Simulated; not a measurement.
# What DFT gives for CdWO4

```yaml
crystal:
  lattice:
    - [5.04739, 0.00000, 0.00000]
    - [-0.13058, 5.12325, 0.00000]
    - [0.00000, 0.00000, 5.90624]
  atoms:
    - { symbol: W, position: [0.00000, 0.25000, 0.17840] }
    - { symbol: W, position: [0.00000, 0.75000, 0.82160] }
    - { symbol: O, position: [0.20370, 0.44740, 0.90330] }
    - { symbol: O, position: [0.79630, 0.05260, 0.90330] }
    - { symbol: O, position: [0.79630, 0.55260, 0.09670] }
    - { symbol: O, position: [0.20370, 0.94740, 0.09670] }
    - { symbol: O, position: [0.24290, 0.38740, 0.37190] }
    - { symbol: O, position: [0.75710, 0.11260, 0.37190] }
    - { symbol: O, position: [0.75710, 0.61260, 0.62810] }
    - { symbol: O, position: [0.24290, 0.88740, 0.62810] }
    - { symbol: Cd, position: [0.50000, 0.75000, 0.30180] }
    - { symbol: Cd, position: [0.50000, 0.25000, 0.69820] }
```

Method: r2SCAN, no spin polarisation; PAW, plane waves to 500 eV, 5×5×5 Γ-centred mesh, fermi-dirac occupations (width 0.0148 eV), atoms fixed.

**Stress.** The pressure is -5.6 GPa (compression positive), so with the atoms held at these fractions the cell would first shrink; the forces are large, so a full relaxation may end otherwise. The principal stresses -6.3, -5.5, -4.9 GPa differ, so its shape would change too.
**Band edges.** Within 0.7 eV of the edges, the states project mainly on O p (92 %) below the gap and on W d (63 %) and O p (25 %) above it.
**Charges.** Bader charges in e: Cd +1.44, W +3.08, O -1.19 to -1.07. In the mean W gives up most and O takes most.
**Electronic structure.** The gap is 3.31 eV, indirect (the least direct gap found is 3.35 eV). A semilocal functional usually gives too small a gap.
**Forces.** The largest is on O7 (and as large on other atoms): 0.97 eV/Å, components (-0.60, -0.42, -0.63). It makes 4° with the line to a nearest neighbour, W1 at 1.81 Å, pointing towards it.

Origin: a database entry at a rescaled volume. Caveats: no spin-orbit coupling, which can shift this gap by tenths of an eV.

The run behind this (12 atoms in its input) took 2.9 min on one thread (processor not recorded). The program was a development build.
